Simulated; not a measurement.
## AgPt3: the effect of functional

The system is AgPt3.

```
Pt Ag
1.0
     3.90000    0.00000    0.00000
     0.00000    3.90000    0.00000
     0.00000    0.00000    3.90000
Pt Ag
3 1
Cartesian
  1.9500 1.9500 0.0000
  1.9500 0.0000 1.9500
  0.0000 1.9500 1.9500
  0.0000 0.0000 0.0000
```

Alike in all runs:

| Item | Value |
| --- | --- |
| Program | unnamed code |
| Task | band structure |
| Potentials or basis | all-electron LAPW, scalar-relativistic |
| Cutoff | 254 eV (chosen from the basis error) |
| Basis error allowed | 0.002 eV/atom |
| k mesh | 7 × 7 × 7 |
| Occupations | fermi-dirac, width 0.05 eV |
| Spin | no spin polarisation |

```csv
functional,pressure (GPa)
PBEsol,7.9
LDA,?
r2SCAN,13.2
```

Q: What does the run with functional LDA give?

A: Pressure 2.2 GPa.

Time and hardware: 3 timed runs behind this (inputs of 4 atoms) took 52 to 58 s of wall time each, on 2 threads of Arm Neoverse V1. The hosts were shared, and the program was a development build.
